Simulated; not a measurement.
# NbH2: LAPW beside PAW, part 2 of 2

The same cell of NbH2 is computed with all-electron LAPW, PAW with frozen cores and all-electron PAW on datasets made for the crystal, to set the results side by side.

DFT PBE; a database cell (COD). «Crystal datasets» are all-electron PAW datasets made for this crystal. Earlier steps stand in the parts before.

**4. All-electron PAW on datasets made for the crystal**

Contents of input.yaml:

```yaml
crystal:
  lattice:
    - [0.0, 2.2815, 2.2815]
    - [2.2815, 0.0, 2.2815]
    - [2.2815, 2.2815, 0.0]
  atoms:
    - { symbol: Nb, position: [0.0, 0.0, 0.0] }
    - { symbol: H, position: [0.25, 0.25, 0.25] }
    - { symbol: H, position: [0.75, 0.75, 0.75] }
kpoints:
  mp_grid: { grid: [15, 15, 15] }
  band_path:
    path:
      - [0.0, 0.0, 0.0]
      - [0.5, 0.0, 0.5]
      - [0.625, 0.25, 0.625]
      - [0.375, 0.375, 0.75]
      - [0.0, 0.0, 0.0]
      - [0.5, 0.5, 0.5]
      - [0.5, 0.25, 0.75]
      - [0.5, 0.0, 0.5]
    npoints: 8
scf:
  occupations: { method: fermi_dirac, width: 0.03 }
hamiltonian:
  xc: pbe
  pseudopotentials: { kind: all_electron, datasets: crystal }
output:
  forces: true
  stress: true
  eigenvalues: true
  efg: { contact_densities: true }
```

Started as:

```bash
$ dft run input.yaml --threads 1 --pin off --max-ram 3072MiB --backend cpu --events-out ev --progress --plain --runs-dir out
```

The program printed:

```text
hamiltonian.pseudopotentials.datasets: crystal makes datasets for this crystal and solves the spheres of its atoms anew in each pass: cutoff 320.0 eV, the density's 1280.0 eV; for an error of 0.50 meV an atom under PBE, 1.5 meV for the cell; an energy difference from a run of another recipe may be off by several times the error for the cell, under r2SCAN by more, where some 0.1 meV an atom stays at smaller errors; H in spheres of 0.704 Å, 1 of its electrons in bands; Nb in spheres of 1.265 Å, 13 of its electrons in bands
band count auto-derived: 13 (N_el = 15.0; filled up to band 8; 12 by the electrons, moments and atoms)
Nb: output.efg is read without spin–orbit coupling, which moves field gradients at and beside such atoms by some per cent and up to a factor of two; PAW files take it under magnetization.noncollinear and magnetization.spin_orbit
Engine: dft
Pseudopotentials: kind: all_electron
Pseudopotential: Nb, paw, valence charge 13, recommended cutoff 320 eV (normal), Koelling and Harmon's equation, gaussian nucleus
Pseudopotential: H, paw, valence charge 1, recommended cutoff 320 eV (normal), Koelling and Harmon's equation, gaussian nucleus
Functional definition: PBE
  parameter kappa = 0.804
  parameter beta = 0.06672455060314922
  exchange = pbe_x(kappa = kappa, mu = beta*pi^2/3)
  correlation = pbe_c(beta = beta)
Crystal: 3 atoms, lattice volume = 23.752 Å³
Basis set: ecut = 320 eV, 331 PW (Γ), exchange–correlation on 40×40×40 points (8 copies of the dense FFT grid, shifted against one another)
Bands: 13, of which v1, the nominal top of the filled ones, is band 8 counted from 1 (7 counted from 0)
Symmetry: 48 space group operations
Space group: Fm-3m (ITA 225), of the structure as read, at distance tolerance 2.9e-5 Å
k-points: 120 of 3375
Non-local potential: Nb, projectors of the file, l = 0: 2, l = 1: 2, l = 2: 2
Non-local potential: H, projectors of the file, l = 0: 1, l = 1: 1
PAW form: soft (Blöchl's): semilocal exchange-correlation on the pseudo side does not see the compensation charge
PAW one-centre angular grid: Nb, 590 points (default); XC on its mesh's 1861 points in the sphere
PAW one-centre angular grid: H, 110 points (default); XC on its mesh's 2043 points in the sphere
Initial density: superposition of atomic densities (neutral atoms: chi_scale 0, normalization atom)
Initial wavefunctions: pseudopotential atomic-orbital guess
Functional: x = pbe(κ = 0.804, μ = 0.2195149727645171), c = pbe(β = 0.06672455060314922)
iter 1 solved again at ethr=2.58e-2 eV; its pass at ethr=1.00e-1 eV (dr2=3.88e0 eV) is discarded
SCF iter   1: F=—  HF=-103979.634518 eV  |F-HF|=—  |Δ(HF+E_count)|=         —  Δρ=1.22e-1  dr2=3.96e0  ethr=2.58e-2  ⟨swp⟩=2.0  Hψ=8318  notcnv=0
preconditioner: auto → none  [metal: Δε(μ)=0.004 eV  Ē_g=10.597 eV  σ=0.030 eV  W_gap=0.03  n_scr=8 (ndim 8)  ℏωp=20.2 eV  f_vac=0.000  D(μ)=1.10/eV (n_scr^D=14)  sad-step TF]
SCF iter   2: F=—  HF=-103978.593260 eV  |F-HF|=—  |Δ(HF+E_count)|=    1.04e0  Δρ=6.35e-2  dr2=1.13e0  ethr=2.58e-2  ⟨swp⟩=2.0  Hψ=3120  notcnv=0
iter 3 solved again at ethr=4.55e-4 eV; its pass at ethr=7.51e-3 eV (dr2=6.82e-2 eV) is discarded
SCF iter   3: F=—  HF=-103978.204384 eV  |F-HF|=—  |Δ(HF+E_count)|=   3.89e-1  Δρ=1.86e-2  dr2=6.92e-2  ethr=4.55e-4  ⟨swp⟩=2.0  Hψ=7801  notcnv=0  defer=3
SCF iter   4: F=—  HF=-103978.203001 eV  |F-HF|=—  |Δ(HF+E_count)|=   1.38e-3  Δρ=1.73e-3  dr2=6.51e-4  ethr=4.55e-4  ⟨swp⟩=3.0  Hψ=3709  notcnv=0  defer=2
SCF iter   5: F=—  HF=-103978.204039 eV  |F-HF|=—  |Δ(HF+E_count)|=   1.04e-3  Δρ=7.97e-4  dr2=1.09e-4  ethr=4.34e-6  ⟨swp⟩=3.0  Hψ=4686  notcnv=0  defer=2
SCF iter   6: F=—  HF=-103978.204066 eV  |F-HF|=—  |Δ(HF+E_count)|=   2.70e-5  Δρ=2.71e-4  dr2=1.57e-5  ethr=7.30e-7  ⟨swp⟩=2.0  Hψ=2491  notcnv=0  defer=1
SCF iter   7: F=-103978.204051 eV  HF=-103978.204051 eV  |F-HF|=7.42e-10  |Δ(HF+E_count)|=   1.51e-5  Δρ=1.25e-5  dr2=1.67e-8  ethr=1.05e-7  ⟨swp⟩=2.9  Hψ=2691  notcnv=0  defer=1
SCF 1 converged in 7 iterations: F = -103978.204043 eV  dr2 = 1.67e-8
  Residual-converged pass: ⟨swp⟩=4.0  Hψ=3717  notcnv=0  max |occ|·‖R‖ = 6.4e-6 eV (tolerance 6.5e-6 eV)  dr2=1.71e-8  dr2_onsite=2.54e-8  max |Δocc| = 4.5e-9
NSCF: frozen V_eff on 57 k-points
SCF converged after 7 iterations
Free energy (F): -103978.204043 eV
Harris-Foulkes:  -103978.204043 eV  (|F-HF|=7.42e-10)
Internal energy: -103978.200772 eV  (E = F + TS)
E sigma→0 (E₀):  -103978.202408 eV
Entropy (-TS):   -0.003271 eV (-1.090 meV/atom)
Past the cutoff: the bands carry plane waves up to 1.75 times it, of which those up to 1.5 times it add -0.000154 eV an atom, each by itself; the spheres take 0.000126 eV an atom off the energy for waves past 1.75 times it
By the cutoff:   a pressure is off by up to 0.007 GPa (1.2 times the spheres' own share and the shells' term, over an atom's volume, and 0.004 GPa: a bound that held against runs at twice the plane waves)
Past the cutoffs: a stress includes 0.0012 GPa for waves and charges beyond them, in addition to the slope of what the spheres take
In the spheres:  the bands' charges fall short by 8.5e-7 e at most (sound up to 1e-3)
Fermi energy:    16.790341 eV
--- Per-component energies (eV) ---
  The terms above E_closure are by the made datasets' own strengths, without shells solved beside the bands.
--- Forces (eV/Å), atoms counted from 1 ---
  atom   1  Nb    -0.00000000    -0.00000000    -0.00000000
  atom   2  H      0.00000000    -0.00000000    -0.00000000
  atom   3  H     -0.00000000     0.00000000     0.00000000
  max |Σ_I F_I| component: 2.31e-18 eV/Å
--- Stress (GPa, compression-positive) ---
       -0.403471      -0.000000       0.000000
       -0.000000      -0.403471       0.000000
        0.000000       0.000000      -0.403471
  P = ⅓ Tr σ = -0.4035 GPa (-4.035 kbar)
--- PAW observables at the nuclei: V_zz in 10²¹ V/m², potentials from the cell's mean, atoms counted from 1 ---
  atom   1  Nb V_zz =    -0.000000   η = 0.0000   by run symmetry: forbidden
            electrostatic potential = -6140.668402 V   contact ρ = 540954.381280 e/Å³
  atom   2  H  V_zz =    +0.000000   η = 0.0000   by run symmetry: forbidden
            electrostatic potential = -49.540850 V   contact ρ = 2.951259 e/Å³
  atom   3  H  V_zz =    -0.000000   η = 0.0000   by run symmetry: forbidden
            electrostatic potential = -49.540850 V   contact ρ = 2.951259 e/Å³
--- Band table (eV; the first three rows and the last of 120) ---
  k-point 0: bands = ["-38.6396", "-14.4178", "-14.4178", "-14.4178", "6.0837", "15.4338", "15.4338", "15.4338", "15.5403", "18.0305", "18.0305"]
  k-point 1: bands = ["-38.6360", "-14.4488", "-14.4216", "-14.4216", "6.2050", "14.1823", "15.4961", "15.4961", "16.9398", "17.9782", "17.9782"]
  k-point 2: bands = ["-38.6257", "-14.5355", "-14.4322", "-14.4322", "6.5509", "13.0710", "15.6548", "15.6548", "17.8706", "17.8706", "18.4739"]
  k-point 119: bands = ["-38.5275", "-14.8865", "-14.8501", "-14.6443", "10.1748", "10.4543", "13.6331", "17.1571", "19.5077", "21.5545", "21.6544"]
```

Wall time 12 s (1 thread, shared host).

This run gives: pressure -0.40 GPa; no gap.

| atom | contact density (e/Å³) |
| --- | --- |
| Nb1 | 540954.4 |
| H2 | 2.951259 |

**5. The methods compared**

| method | pressure (GPa) | SCF cycles, all passes |
| --- | --- | --- |
| LAPW | -0.41 | 9 |
| PAW | -0.36 | 6 |
| crystal datasets | -0.40 | 7 |

**6. What came out**

This closing draws on all 2 parts.

```
           quantity                                              value
           pressure  LAPW -0.41, PAW -0.36, crystal datasets -0.40 GPa
         gap (LAPW)                                               none
Bader charges (PAW)                              Nb1 +1.26, H2 -0.63 e
  highest ELF (PAW)                                1.00, 0.00 Å from H
```

In words: The pressure is within half a GPa of zero, so the volume is close to equilibrium at this level. The count of 33 electrons in bands leaves a band partly filled, so there is no gap. Nb 4d carries the largest share, 98 %, of the projected states within 0.3 eV of the Fermi level. The projection holds only the free atom's occupied shells (Nb 5s, Nb 4p, Nb 4d, H 1s in this range). PAW lies +0.05 GPa from LAPW in pressure.
